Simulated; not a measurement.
A plane-wave DFT run (scalar-relativistic PAW potentials unless the input names others): input and command.

```yaml
crystal:
  lattice:
    - [4.8594481359, 0.0, 0.0]
    - [-2.429724068, 4.2084055341, 0.0]
    - [0.0, 0.0, 7.1777347098]
  atoms:
    - { symbol: Cd, position: [0.3333333333, 0.6666666667, -0.009701754] }
    - { symbol: Cd, position: [0.6666666667, 0.3333333333, 0.490298246] }
    - { symbol: Te, position: [0.3333333333, 0.6666666667, 0.384701754] }
    - { symbol: Te, position: [0.6666666667, 0.3333333333, 0.884701754] }
basis:
  precision: f64
kpoints:
  mp_grid: { grid: [6, 6, 4] }
hamiltonian:
  xc: pbesol
  pseudopotentials: { kind: paw, source: jth }
scf:
  occupations: { method: tetrahedron_uncorrected }
  eigensolver: { kind: davidson }
output:
  forces: true
  eigenvalues: true
  stress: true
```

```bash
dft run input.yaml --threads 1 --pin off --max-ram 2560MiB --backend cpu --events-out ev --progress --plain --runs-dir out
```

Abridged log:
```
Error: inconsistent input (hamiltonian.pseudopotentials.source, hamiltonian.xc, hamiltonian.pseudopotentials.xc_functional): this build's library has no table of `source: jth` for `kind: paw` and the PBEsol files: it has one for `kind: paw` and the PBE files, or for `kind: paw` and the LDA files. Leave `source` out
```

Apart from outputs, empty bands and the relaxation, which only the reference makes, the input differs from a reference run on usual settings in hamiltonian.pseudopotentials: not typed → {"kind": "paw", "source": "jth"}; scf.occupations.width: 0.02 → not typed; scf.occupations.method: "gaussian" → "tetrahedron_uncorrected"; scf.eigensolver.kind: not typed → "davidson"; basis.precision: not typed → "f64"; basis.ecutwfc: 420 → not typed. The reference, at the same geometry, ended its own course with pressure -2.44 GPa, largest force 0.000 eV/Å, gap on the mesh 0.41 eV. The program refused this input.